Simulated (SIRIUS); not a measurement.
# PtS (P4_2/mmc) in SIRIUS: equation of state

How stiff is PtS in PBEsol, and what volume does it want? The cell is scaled to several volumes.

All numbers are computed with SIRIUS 7.12.0; they aren't measurements. Logs are shortened: lines on timing, memory, paths and dates and some standing lists are left out, and cuts for length are marked. The log counts tension as positive stress, the text compression.

## 1. The structure

It takes space group P4_2/mmc (No. 131, tetragonal). Conventional cell: a = 3.494 Å, b = 3.494 Å, c = 6.116 Å, α = 90.00°, β = 90.00°, γ = 90.00°. Pt (site symmetry mmm) has 4 S at 2.32 Å as nearest neighbours. Around S (site symmetry -4m2) lie 4 Pt at 2.32 Å.

The cell comes from a database or a generator and needn't be the stable form of this composition.

## 2. Single point, PBEsol, 17.55 Å³/atom (volume scaled by 0.94)

Contents of sirius.json:

```json
{
  "control": {
    "processing_unit": "cpu",
    "verbosity": 2,
    "num_bands_to_print": 34,
    "print_forces": true,
    "print_stress": true
  },
  "parameters": {
    "electronic_structure_method": "pseudopotential",
    "xc_functionals": ["XC_GGA_X_PBE_SOL", "XC_GGA_C_PBE_SOL"],
    "gk_cutoff": 9.2,
    "pw_cutoff": 18.4,
    "ngridk": [8, 8, 5],
    "shiftk": [0, 0, 0],
    "smearing": "fermi_dirac",
    "smearing_width": 0.0018374661,
    "num_bands": 34,
    "num_mag_dims": 0,
    "num_dft_iter": 100,
    "energy_tol": 1e-08,
    "density_tol": 1e-06
  },
  "iterative_solver": {
    "type": "davidson",
    "min_tolerance": 1e-10
  },
  "mixer": {
    "type": "anderson",
    "beta": 0.7,
    "max_history": 8
  },
  "settings": {
    "tol_ne": 1e-10,
    "pseudo_grid_cutoff": 6.5
  },
  "unit_cell": {
    "lattice_vectors": [
      [6.468770947749, 0.0, 0.0],
      [0.0, 6.468770947749, 0.0],
      [0.0, 0.0, 11.322174137613]
    ],
    "atom_coordinate_units": "lattice",
    "atom_types": ["Pt", "S"],
    "atom_files": {
      "Pt": "Pt.json",
      "S": "S.json"
    },
    "atoms": {
      "Pt": [
        [0.0, 0.5, 0.0],
        [0.5, 0.0, 0.5]
      ],
      "S": [
        [0.0, 0.0, 0.25],
        [0.0, 0.0, 0.75]
      ]
    }
  }
}
```

Potentials or basis: PseudoDojo 0.4.1 PBEsol standard (scalar relativistic).

The run is started by

```sh
$ upf_to_json Pt.upf
$ upf_to_json S.upf
$ OMP_NUM_THREADS=4 sirius.scf --input=sirius.json --output=out.json --task=0
```

Standard output:

```text
[info] SIRIUS version : 7.12.0
[info] number of MPI ranks           : 1
[info] MPI grid                      : 1 1
[info] maximum number of OMP threads : 4
[fft] FFT context for density and potential
[fft] =====================================
[fft]   comm size                             : 1
[fft]   plane wave cutoff                     : 18.4
[fft]   grid size                             : 40 40 72   total : 115200
[fft]   grid limits                           : -19 20   -19 20   -35 36
[fft]   number of G-vectors within the cutoff : 24888
[fft]   local number of G-vectors             : 24888
[fft]   number of G-shells                    : 3622
[fft] FFT context for coarse grid
[fft] =====================================
[fft]   comm size                             : 1
[fft]   plane wave cutoff                     : 18.4
[fft]   grid size                             : 40 40 72   total : 115200
[fft]   grid limits                           : -19 20   -19 20   -35 36
[fft]   number of G-vectors within the cutoff : 24888
[fft]   local number of G-vectors             : 24888
[fft]   number of G-shells                    : 3622
[unit cell] lattice vectors
[unit cell]   a1 :       6.4687709477      0.0000000000      0.0000000000
[unit cell]   a2 :       0.0000000000      6.4687709477      0.0000000000
[unit cell]   a3 :       0.0000000000      0.0000000000     11.3221741376
[unit cell] reciprocal lattice vectors
[unit cell]   b1 :       0.9713105253      0.0000000000      0.0000000000
[unit cell]   b2 :       0.0000000000      0.9713105253      0.0000000000
[unit cell]   b3 :       0.0000000000      0.0000000000      0.5549451219
[unit cell] unit cell volume :       473.77634933 [a.u.^3]
[unit cell] 1/sqrt(omega)    :         0.04594236
[unit cell] MT volume        :         0.00000000 ( 0.00%)
[unit cell] IT volume        :       473.77634933 (100.00%)
[unit cell] number of atom types : 2
[unit cell] type id : 0 symbol : Pt mt_radius :  13.570000 num_atoms : 2
[unit cell] type id : 1 symbol :  S mt_radius :  11.450000 num_atoms : 2
[unit cell] total number of atoms : 4
[unit cell] number of symmetry classes : 2
[unit cell] number of PAW atoms : 0
[unit cell] atom id  type id  class id             position                      vector_field
[unit cell] ------------------------------------------------------------------------------------------
[unit cell]      0        0        0      0.00000   0.50000   0.00000      0.00000   0.00000   0.00000
[unit cell]      1        0        0      0.50000   0.00000   0.50000      0.00000   0.00000   0.00000
[unit cell]      2        1        1      0.00000   0.00000   0.25000      0.00000   0.00000   0.00000
[unit cell]      3        1        1      0.00000   0.00000   0.75000      0.00000   0.00000   0.00000
[unit cell] atom id         position (Cartesian, a.u.)
[unit cell] ---------------------------------------------
[unit cell]      0       0.000000    3.234385    0.000000
[unit cell]      1       3.234385    0.000000    5.661087
[unit cell]      2       0.000000    0.000000    2.830544
[unit cell]      3       0.000000    0.000000    8.491631
[unit cell] class id : 0 atom id : 0 1
[... 321 lines left out ...]
[diagonalize] ...
[diagonalize] ik:   40   -3.126567   -3.126565   -1.453642   -1.453251   -1.449120   -1.449072   -1.422363   -1.422109   -0.037925   -0.019621    0.221343    0.230954    0.249807    0.288697    0.295128    0.318302    0.382505    0.387799    0.395109    0.405527    0.429038    0.437068    0.442850    0.463161    0.557225    0.568249    0.656742    0.677845    0.744345    0.788065    0.821343    0.838874    0.862212    0.900036
[diagonalize] ik:   41   -3.126565   -3.126562   -1.453794   -1.453244   -1.449101   -1.449065   -1.422457   -1.422099   -0.037577   -0.012780    0.225158    0.225511    0.242283    0.281544    0.299819    0.329315    0.377524    0.388599    0.402234    0.408925    0.416141    0.426972    0.436893    0.479730    0.571459    0.587343    0.618847    0.661746    0.749564    0.768368    0.804977    0.834524    0.863737    0.915084
[diagonalize] ik:   42   -3.126561   -3.126561   -1.453655   -1.453585   -1.449077   -1.449055   -1.422354   -1.422321   -0.023240   -0.021026    0.233296    0.236390    0.254259    0.265635    0.295535    0.296074    0.375767    0.389591    0.398282    0.405515    0.437431    0.438968    0.461897    0.466453    0.553185    0.572780    0.634690    0.642299    0.725477    0.755157    0.828320    0.833479    0.878298    0.933417
[diagonalize] ik:   43   -3.126559   -3.126558   -1.453780   -1.453603   -1.449059   -1.449048   -1.422435   -1.422324   -0.022813   -0.015220    0.233815    0.238778    0.252930    0.269953    0.277829    0.302130    0.371108    0.387449    0.399819    0.405537    0.434661    0.438855    0.465465    0.483640    0.554022    0.583330    0.605065    0.635092    0.724856    0.735120    0.813304    0.838379    0.877903    0.934801
[diagonalize] ik:   44   -3.126557   -3.126557   -1.453804   -1.453722   -1.449041   -1.449041   -1.422441   -1.422402   -0.017782   -0.014455    0.237089    0.237089    0.264523    0.274240    0.277201    0.277201    0.367662    0.385703    0.399175    0.399175    0.443925    0.443925    0.485598    0.485598    0.547522    0.582829    0.585114    0.633957    0.717276    0.717276    0.821164    0.821164    0.878513    0.918953
[find] Charges and magnetic moments
[find] --------------------------------------------------------------------------------
[find] total charge          : 48.000000
[find] Energy
[find] --------------------------------------------------------------------------------
[find] valence_eval_sum               :     -20.01418972
[find] <rho|V^{XC}>                   :     -40.30361604
[find] <rho|E^{XC}>                   :     -53.71309227
[find] <mag|B^{XC}>                   :       0.00000000
[find] <rho|V^{H}>                    :     127.60877332
[find] one-electron contribution      :    -107.31934700 (Ha),    -214.63869399 (Ry)
[find] hartree contribution           :      63.80438666
[find] xc contribution                :     -53.71309227
[find] ewald contribution             :    -185.98350278
[find] PAW contribution               :       0.00000000
[find] smearing (-TS)                 :      -0.00000066
[find] SCF correction                 :       0.00000165
[find] Total energy                   :    -283.21155374 (Ha),    -566.42310748 (Ry)
[find] Free energy (E-TS)             :    -283.21155440 (Ha),    -566.42310880 (Ry)
[find] band gap (eV)                  :       0.71965336
[find] Efermi                         :       0.50707824
[find] iteration : 14, RMS (target) : 5.3981e-07 (1.0000e-06) , energy difference (target) : -4.0973e-10 (1.0000e-08)
[find] bands are converged : false
[find] iterative solver converged : false
[find] converged after 15 SCF iterations!
[find] Charges and magnetic moments
[find] --------------------------------------------------------------------------------
[find] total charge          : 48.000000
[find] Energy
[find] --------------------------------------------------------------------------------
[find] valence_eval_sum               :     -20.01418972
[find] <rho|V^{XC}>                   :     -40.30361604
[find] <rho|E^{XC}>                   :     -53.71309227
[find] <mag|B^{XC}>                   :       0.00000000
[find] <rho|V^{H}>                    :     127.60877332
[find] one-electron contribution      :    -107.31934700 (Ha),    -214.63869399 (Ry)
[find] hartree contribution           :      63.80438666
[find] xc contribution                :     -53.71309227
[find] ewald contribution             :    -185.98350278
[find] PAW contribution               :       0.00000000
[find] smearing (-TS)                 :      -0.00000066
[find] SCF correction                 :       0.00000165
[find] Total energy                   :    -283.21155374 (Ha),    -566.42310748 (Ry)
[find] Free energy (E-TS)             :    -283.21155440 (Ha),    -566.42310880 (Ry)
[find] band gap (eV)                  :       0.71965336
[find] Efermi                         :       0.50707824
[ground_state] === stress tensor components [kbar] ===
[ground_state] === stress_kin ===
[ground_state] -34511.986775    0.000000    0.000000
[ground_state]     0.000000-34511.986775    0.000000
[ground_state]     0.000000    0.000000-33584.148587
[ground_state] === stress_har ===
[ground_state] -12479.621649    0.000000    0.000000
[ground_state]     0.000000-12479.621649    0.000000
[ground_state]     0.000000    0.000000-14662.608275
[ground_state] === stress_ewald ===
[ground_state] 40804.422882    0.000000    0.000000
[ground_state]     0.00000040804.422882    0.000000
[ground_state]     0.000000    0.00000033884.949067
[ground_state] === stress_vloc ===
[ground_state] 15084.414452    0.000000    0.000000
[ground_state]     0.00000015084.414452    0.000000
[ground_state]     0.000000    0.00000023237.934620
[ground_state] === stress_xc ===
[ground_state] -8235.696792    0.000000    0.000000
[ground_state]     0.000000-8235.696792    0.000000
[ground_state]     0.000000    0.000000-8238.501524
[ground_state] === stress_core ===
[ground_state] 16270.671338    0.000000    0.000000
[ground_state]     0.00000016270.671338    0.000000
[ground_state]     0.000000    0.00000016262.447675
[ground_state] === stress_nonloc ===
[ground_state] -16996.343404    0.000000   -0.000000
[ground_state]     0.000000-16996.343404   -0.000000
[ground_state]    -0.000000   -0.000000-16990.270475
[ground_state] === stress_us_nl ===
[ground_state] -16996.343404    0.000000   -0.000000
[ground_state]     0.000000-16996.343404   -0.000000
[ground_state]    -0.000000   -0.000000-16990.270475
[ground_state] === stress_total ===
[ground_state]   -64.139947    0.000000    0.000000
[ground_state]     0.000000  -64.139947   -0.000000
[ground_state]     0.000000   -0.000000  -90.197498
[ground_state] ==== total Forces in Ha/bohr =====
[ground_state] atom:    0, force:       0.0000000      0.0000000      0.0000000
[ground_state] atom:    1, force:       0.0000000      0.0000000      0.0000000
[ground_state] atom:    2, force:      -0.0000000      0.0000000      0.0000000
[ground_state] atom:    3, force:       0.0000000     -0.0000000     -0.0000000
[ground_state] ==== ultrasoft contribution from Qij =====
[ground_state] atom:    0, force:       0.0000000      0.0000000      0.0000000
[ground_state] atom:    1, force:       0.0000000      0.0000000      0.0000000
[ground_state] atom:    2, force:       0.0000000      0.0000000      0.0000000
[ground_state] atom:    3, force:       0.0000000      0.0000000      0.0000000
[ground_state] ==== non-local contribution from Beta-projector =====
[ground_state] atom:    0, force:       0.0000000      0.0000000      0.0000000
[ground_state] atom:    1, force:       0.0000000      0.0000000      0.0000000
[ground_state] atom:    2, force:      -0.0000000      0.0000000      0.0000000
[ground_state] atom:    3, force:       0.0000000     -0.0000000     -0.0000000
[ground_state] ==== contribution from local potential =====
[ground_state] atom:    0, force:       0.0000000      0.0000000      0.0000000
[ground_state] atom:    1, force:       0.0000000      0.0000000      0.0000000
[ground_state] atom:    2, force:      -0.0000000      0.0000000      0.0000000
[ground_state] atom:    3, force:      -0.0000000     -0.0000000     -0.0000000
[ground_state] ==== contribution from core density =====
[ground_state] atom:    0, force:       0.0000000      0.0000000      0.0000000
[ground_state] atom:    1, force:       0.0000000      0.0000000      0.0000000
[ground_state] atom:    2, force:       0.0000000      0.0000000      0.0000000
[ground_state] atom:    3, force:       0.0000000      0.0000000     -0.0000000
[ground_state] ==== Ewald forces from ions =====
[ground_state] atom:    0, force:       0.0000000      0.0000000      0.0000000
[ground_state] atom:    1, force:       0.0000000      0.0000000      0.0000000
[ground_state] atom:    2, force:       0.0000000      0.0000000      0.0000000
[ground_state] atom:    3, force:       0.0000000      0.0000000      0.0000000
[~DFT_ground_state] local op. applied: 48992
[~DFT_ground_state] evp. work count: 5827.47
[~DFT_ground_state] number of iterative solver steps: 1912
```

Wall time 46 s (4 threads of Intel Xeon 6975P-C (Granite Rapids), shared host); peak memory 1.1 GiB.

What came out:

```yaml
Free_energy: -7706.5790 eV
Pressure: 7.3 GPa
Band_gap_on_the_k_mesh: 0.72 eV
```

Caveat: spin-orbit coupling is left out, which moves the levels of the heavy elements; an odd mesh through Γ misses points on the zone boundary, where band edges often lie.

## 3. Single point, PBEsol, 17.93 Å³/atom (volume scaled by 0.96)

Changes to sirius.json since step 2:

```diff
@@ -38,5 +38,5 @@
     "lattice_vectors": [
-      [6.468770947749, 0.0, 0.0],
-      [0.0, 6.468770947749, 0.0],
-      [0.0, 0.0, 11.322174137613]
+      [6.514327173722, 0.0, 0.0],
+      [0.0, 6.514327173722, 0.0],
+      [0.0, 0.0, 11.401910385377]
     ],
```

Potentials or basis: PseudoDojo 0.4.1 PBEsol standard (scalar relativistic).

The run is started by

```sh
$ upf_to_json Pt.upf
$ upf_to_json S.upf
$ OMP_NUM_THREADS=4 sirius.scf --input=sirius.json --output=out.json --task=0
```

Run time: 47 s. Hardware: 4 threads of Intel Xeon 6975P-C (Granite Rapids), shared host; peak memory 1.2 GiB.

Results (log left out):

```
Free energy            : -7706.6284 eV
Pressure               : 3.4 GPa
Band gap on the k mesh : 0.61 eV
```

Caveat: spin-orbit coupling is left out, which moves the levels of the heavy elements; an odd mesh through Γ misses points on the zone boundary, where band edges often lie.

(Continued in part 2 of 2.)
